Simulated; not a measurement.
Space group P-62m (No. 189). a = 5.017 Å, b = 5.017 Å, c = 2.875 Å, α = 90.00°, β = 90.00°, γ = 120.00°
```tsv
atom	site	symmetry	x	y	z
Ti	2d	-6..	0.6667	0.3333	0.5000
Ti	1a	-62m	0.0000	0.0000	0.0000
O	3f	m2m	0.6066	0.6066	0.0000
```

Equation of state of this TiO structure (not necessarily the ground state), with shape and atoms relaxed at each volume where symmetry leaves them free. It has no gap at any of these volumes. The calculation used DFT PBE, scalar-relativistic, plane waves, PAW.

Plane waves to 420 eV, a k mesh through Γ of 9×9×12 on the computed 6-atom cell and Gaussian smearing (0.10 eV); no spin polarisation.

```json
{"V (Å³/atom)": "9.191", "E − E(largest V) (meV/atom)": "67.59", "P (GPa)": "36.20"}
{"V (Å³/atom)": "9.504", "E − E(largest V) (meV/atom)": "8.22", "P (GPa)": "24.83"}
{"V (Å³/atom)": "9.818", "E − E(largest V) (meV/atom)": "-30.63", "P (GPa)": "15.18"}
{"V (Å³/atom)": "10.131", "E − E(largest V) (meV/atom)": "-52.08", "P (GPa)": "6.98"}
{"V (Å³/atom)": "10.445", "E − E(largest V) (meV/atom)": "-58.71", "P (GPa)": "0.00"}
{"V (Å³/atom)": "10.758", "E − E(largest V) (meV/atom)": "-52.73", "P (GPa)": "-5.92"}
{"V (Å³/atom)": "11.071", "E − E(largest V) (meV/atom)": "-36.09", "P (GPa)": "-10.95"}
{"V (Å³/atom)": "11.489", "E − E(largest V) (meV/atom)": "0.00", "P (GPa)": "-16.49"}
```

Fit a third-order Birch–Murnaghan equation to E(V).

V0 = 10.44 Å³/atom, B0 = 214 GPa, B0' = 4.4.

Spin polarisation was left out, and a magnetic state may lie lower.

This form isn't the usual stable structure of the compound.

Wall time of the runs with 6 atoms in the input, where recorded: PBE fixed-volume relaxation (7 runs), 87 s to 1.8 min each on one thread (processor not recorded); PBE cell relaxation, 3.1 min on 2 threads of Intel Xeon at 2.5 GHz (Skylake/Cascade Lake). This isn't a like-for-like benchmark. Some hosts were shared, so the times are rough. The program was a development build.
